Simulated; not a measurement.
The system is BeSe.

```xyz
2
Lattice="0.0000 2.5350 2.5350 2.5350 0.0000 2.5350 2.5350 2.5350 0.0000" Properties=species:S:1:pos:R:3 pbc="T T T"
Se    3.8025    3.8025    3.8025
Be    0.0000    0.0000    0.0000
```

Program: an electronic-structure code. Alike in all runs: level PBE; potentials or basis all-electron PAW datasets made for the crystal; no spin polarisation; cell as given; k mesh 9 × 9 × 9. Hardware: 1 thread of Intel(R) Xeon(R) Processor @ 2.50GHz (Skylake/Cascade Lake) (shared host).

Q: Order these runs on this cell by their wall time, lowest first.
A. task dielectric tensor; cutoff (eV) 250; smearing fixed
B. task Wannier functions; cutoff (eV) 250; smearing fixed
C. task electric field gradients; cutoff (eV) 220; smearing fermi-dirac 0.05 eV

A: C (7.1 s), B (31 s), A (98 s).
